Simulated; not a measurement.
# Calculated ³⁷Cl nuclear quadrupole resonance for MgH₁₂Cl₂O₆

Cell: a computed structure from the Materials Project (it need not be an observed phase), atoms as given.

```cif
data_MgH12Cl2O6
_symmetry_space_group_name_H-M 'C2/m'
_symmetry_Int_Tables_number 12
_cell_length_a 9.9359
_cell_length_b 7.1411
_cell_length_c 6.1098
_cell_angle_alpha 90.000
_cell_angle_beta 93.900
_cell_angle_gamma 90.000
loop_
_atom_site_label
_atom_site_type_symbol
_atom_site_symmetry_multiplicity
_atom_site_Wyckoff_symbol
_atom_site_fract_x
_atom_site_fract_y
_atom_site_fract_z
Mg Mg 2 a 0.0000 0.0000 0.0000
H2 H 4 i 0.2387 0.0000 0.2611
H4 H 4 i 0.2714 0.0000 0.0067
H6 H 8 j 0.5222 0.1986 0.2797
H10 H 8 j 0.3823 0.3018 0.3173
Cl Cl 4 i 0.3176 0.0000 0.6124
O16 O 4 i 0.1995 0.0000 0.1092
O18 O 8 j 0.4575 0.2935 0.2213
```

One atom of each set is listed; the run and its k-mesh use a cell of 21 atoms with edges of 6.12, 6.12, 6.11 Å.

Computed with an electronic-structure code: DFT, r2SCAN, plane waves and PAW, scalar-relativistic, 500 eV cutoff, Γ-centred 4×4×4 k-points, Fermi–Dirac smearing 0.02 eV.

³⁷Cl: I = 3/2, Q = -63.93 mb (year-2017 value). Static lattice, zero field.

(1) At which frequencies do the ³⁷Cl NQR lines lie?

(2) And for Cl-35 (I = 3/2, Q = -81.12 mb) on Cl?

## Answers

(1) For I = 3/2 there is one line, ν = (|C_Q|/2)(1 + η²/3)^½.

```tsv
site	atoms	V_zz (10²¹ V/m²)	C_Q (MHz)	η	line frequencies (MHz)
Cl	2	2.04	-3.16	0.05	1.58
```

(2) C_Q scales with Q to -4.01 MHz, with lines at 2.01 MHz.

The largest force is 0.7 eV/Å, so the atoms aren't at the calculated equilibrium and relaxing them would move these values.

The run behind this (21 atoms in its input) took 46 s of wall time on one thread of Intel Xeon Platinum 8259CL (Skylake/Cascade Lake). Launch command: `dft run input.yaml --threads 1 --pin off --max-ram 2560MiB --backend cpu --events-out ev --progress --plain --runs-dir out`. The host was shared, so the time is rough. The program was a development build.
